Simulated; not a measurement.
The system is Mg2Ge.

```
Ge Mg
1.0
     0.00000    3.18900    3.18900
     3.18900    0.00000    3.18900
     3.18900    3.18900    0.00000
Ge Mg
1 2
Direct
  0.00000 0.00000 0.00000
  0.75000 0.75000 0.75000
  0.25000 0.25000 0.25000
```

Base run:

| Property | Result |
| --- | --- |
| Program | unnamed code |
| Functional | PBEsol |
| Potentials or basis | built-in PAW |
| Cutoff | 420 eV (not typed: the program's choice for these potentials) |
| k mesh | 7 × 7 × 7 |
| Occupations | fermi-dirac, width 0.05 eV |
| Spin | no spin polarisation |

Its results: band gap on the k mesh 0.22 eV, indirect (least direct gap 1.00 eV); pressure -0.4 GPa.

Problem. The run is repeated on the same cell with these changes: functional from PBEsol to LDA. What comes out?

Solution. Band gap on the k mesh 0.27 eV, indirect (least direct gap 0.91 eV); pressure -2.3 GPa.

LDA binds more tightly than PBEsol, so the same cell stands under less pressure.

Caveats: the k mesh misses the band edges, so the gap on the mesh is wider than the one along the path; the PAW data sets come from PBE, with cores solved anew for the run's functional, which leaves a small shift of forces and pressure.

Wall time of the runs with 3 atoms in the input: LDA band structure, 4.4 s; PBEsol band structure, 5.2 s. They ran on one thread of Intel Xeon at 2.3 GHz. Each time covers all that its run computed. The hosts were shared, so the times are rough. The program was a development build.
